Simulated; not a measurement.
Structures of SiGe: which is lowest?

Plane-wave DFT with scalar-relativistic PAW potentials, cutoff 420 eV, Γ-centred meshes chosen by cell and gap, Gaussian smearing with energies taken to zero width. Every cell was relaxed (cell and atoms) in a run of its own, within the symmetry of its start. Functional: PBEsol.

Relaxed structures (starts from databases or built by putting these elements on another compound's sites):
A. P6_3mc, 4 atoms in the computed cell, a = 3.901 Å, c = 6.443 Å; sites (symmetry × multiplicity) Si 3m. × 2, Ge 3m. × 2; start: database
B. F-43m, 2 atoms in the computed cell, a = 5.541 Å; sites (symmetry × multiplicity) Si -43m × 4, Ge -43m × 4; start: database

Problem. Rank them by energy. Could pressure change the order?

Solution.
```tsv
structure	group	E − E(lowest) (meV/atom)	V (Å³/atom)	gap on mesh (eV)
B	F-43m	0.0	21.26	0.46
A	P6_3mc	11.7	21.22	0.35
```

B is lowest, 12 meV/atom under A. The two lowest differ in volume by under 3 %, too little for a first-order estimate of what pressure does to that pair (other pairs aren't weighed here); with rigid cells even 3 % in favour of the higher one would need about 3 GPa. Other structures may lie lower than all of these, and vibrations aren't counted.

Run times: of two timed runs behind this (PBEsol cell relaxation; inputs of 2 to 4 atoms), the shorter took 13 s of wall time and the longer 27 s, on 1 to 2 threads of Intel Xeon at 2.7 GHz (where recorded). Some hosts were shared, and the program was a development build.
